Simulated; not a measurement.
**Zr: what changed settings do**

The reference input for the program (plane-wave DFT with PAW):

```yaml
crystal:
  lattice:
    - [0.0, 2.2646202716, 2.2646202716]
    - [2.2646202716, 0.0, 2.2646202716]
    - [2.2646202716, 2.2646202716, 0.0]
  atoms:
    - { symbol: Zr, position: [0.0, 0.0, 0.0] }
basis:
  ecutwfc: 420
kpoints:
  mp_grid: { grid: [10, 10, 10] }
hamiltonian:
  xc: pbe
scf:
  occupations: { method: gaussian, width: 0.1 }
output:
  forces: true
  stress: true
  eigenvalues: true
```

Command:

```bash
dft run input.yaml --threads 1 --pin off --max-ram 1331MiB --backend cpu --events-out ev --progress --plain --runs-dir out
```

The run converges in 6 SCF iterations on 47 irreducible k-points: pressure 0.04 GPa, no gap.

The inputs are trials, many of them unsound on purpose. Their numbers show the effect of the settings and aren't properties of the material. Each trial's input is given as a difference from the reference's; energies are extrapolated to zero smearing where there is one, and pressure is positive in compression. Charged cells sit in a uniform background, and their pressures hang on that convention.

Problem. Trial 1:

```diff
 scf:
-  occupations: { method: gaussian, width: 0.1 }
+  occupations: { method: tetrahedron }
+dielectric:
+  field_mesh: kpoints
```

How does this run end?

Solution. The program refuses the input:

```text
Error: dielectric: with output.stress: true / relax.cell: / md.ensemble: npt_langevin / elastic: — a dielectric run assembles no stress — the request is not carried onto its reference SCF, so the run would end without the tensor the deck asked for; drop the stress request and compute the stress in a separate scf run of the same crystal
```

Next try, with these keys changed back:

```diff
-dielectric:
-  field_mesh: kpoints
```

The run converges in 5 SCF iterations on 47 irreducible k-points: energy 0.66 meV per atom above the reference, pressure -0.13 GPa, no gap. It warns that the printed bands weren't solved further after the SCF; that forces and stress under tetrahedra may miss the energy's slope.

Problem. Trial 2:

```diff
+total_charge: -0.1
 basis:
-  ecutwfc: 420
+  ecutwfc: "41 Ry"
+  xc_grid: 3
 kpoints:
-  mp_grid: { grid: [10, 10, 10] }
+  mp_grid: { grid: [6, 6, 6] }
 scf:
-  occupations: { method: gaussian, width: 0.1 }
+  occupations: { method: gaussian, width: 0.0058 }
+  mixing: { algorithm: broyden, beta: 0.1, ndim: 2 }
+  initial_density: { chi_scale: 0, normalization: atom }
+  algorithm: direct_min
+  max_iter: 80
```

What happens?

Solution. The run converges in 6 SCF iterations on 16 irreducible k-points: pressure -4.48 GPa (with the neutralising background of the charged cell), no gap.

Problem. Trial 3:

```diff
 basis:
-  ecutwfc: 420
+  ecutwfc: 370
 kpoints:
-  mp_grid: { grid: [10, 10, 10] }
+  mp_grid: { grid: [4, 4, 4] }
+  band_path: { path: [VBM, CBM], npoints: 5 }
 hamiltonian:
-  xc: pbe
+  xc: r2scan
+  hubbard: { sites: [{ species: Zr, l: d, u_eff: 4.5 }], projectors: atomic }
 scf:
-  occupations: { method: gaussian, width: 0.1 }
+  occupations: { method: fermi_dirac, width: "300 K" }
+  max_iter: 30
+  convergence: { dr2_threshold: "1e-7 eV" }
```

How does this run end?

Solution. The run converges in 7 SCF iterations on 8 irreducible k-points: pressure 6.82 GPa, no gap. It warns that the cutoff lies under the recommended one, 500 eV for these potentials; that the count of filled bands differs between k-points; that the SCF threshold is loose for the stress. Under a U the state reached may not be the lowest.

Problem. Trial 4:

```diff
+total_charge: 0.5
 basis:
+  ecutrho_ratio: 10
 scf:
-  occupations: { method: gaussian, width: 0.1 }
+  occupations: { method: cold, width: 0.028 }
```

What does the program give?

Solution. The run converges in 6 SCF iterations on 47 irreducible k-points: pressure 20.89 GPa (with the neutralising background of the charged cell), no gap.

Problem. Trial 5:

```diff
 scf:
-  occupations: { method: gaussian, width: 0.1 }
+  occupations: { method: tetrahedron_uncorrected }
```

What happens?

Solution. The run converges in 6 SCF iterations on 47 irreducible k-points: energy 45.9 meV per atom above the reference, pressure 0.37 GPa, no gap. It warns that the printed bands weren't solved further after the SCF.

Problem. Trial 6:

```diff
+total_charge: -0.1
 scf:
+  convergence: { dr2_threshold: "1e-11 eV" }
```

How does this run end?

Solution. The run converges in 7 SCF iterations on 47 irreducible k-points: pressure -4.08 GPa (with the neutralising background of the charged cell), no gap.

Problem. Trial 7:

```diff
 crystal:
   atoms:
-    - { symbol: Zr, position: [0.0, 0.0, 0.0] }
+    - { symbol: Zr, position: [0.0, 0.0, 0.0], spin: 40.0 }
 hamiltonian:
+  hubbard: { sites: [{ species: Zr, l: d, u: 6.5, j: 0.72 }] }
 scf:
+  lower_state_search: "off"
+  max_iter: 73
 output:
+  populations: true
+magnetization:
+  spin_polarized: true
```

What happens?

Solution. The run converges in 18 SCF iterations on 47 irreducible k-points: pressure 22.10 GPa, no gap, cell moment 2.50 μB. It warns that the count of filled bands differs between k-points; that the starting moments were lost.

Problem. Trial 8:

```diff
 kpoints:
-  mp_grid: { grid: [10, 10, 10] }
+  mp_grid: { grid: [-2, 2, 2] }
 scf:
-  occupations: { method: gaussian, width: 0.1 }
+  occupations: { method: explicit }
+  n_extra_bands: 0
+  max_iter: 73
 output:
+  optics: { e_range: [0, 10], sigma: 0.2 }
```

What does the program give?

Solution. The program refuses the input:

```text
Error: YAML parse error: error: line 11 column 21: invalid u32
```

Next try, with these keys changed back:

```diff
 kpoints:
-  mp_grid: { grid: [-2, 2, 2] }
+  mp_grid: { grid: [10, 10, 10] }
```

The program refuses the input:

```text
Error: invalid value for `scf.occupations.values`: required for method: explicit
```

Next try, with these keys changed back:

```diff
 scf:
-  occupations: { method: explicit }
+  occupations: { method: gaussian, width: 0.1 }
```

The program refuses the input:

```text
Error: inconsistent input (scf.n_extra_bands, scf.occupations.method): n_bands = 6 leaves no empty band above the 6 bands per channel that the deck's 12 electrons occupy, and the occupations search for the Fermi level (a smearing at a finite width, or tetrahedra): a level found among occupied bands alone can fill a metal as an insulator …
```

Next try, with these keys changed back:

```diff
 scf:
-  n_extra_bands: 0
```

The run converges in 8 SCF iterations on 47 irreducible k-points: the reference's energy to 0.01 meV per atom, pressure 0.04 GPa, no gap. It warns that optics were asked on partly filled bands.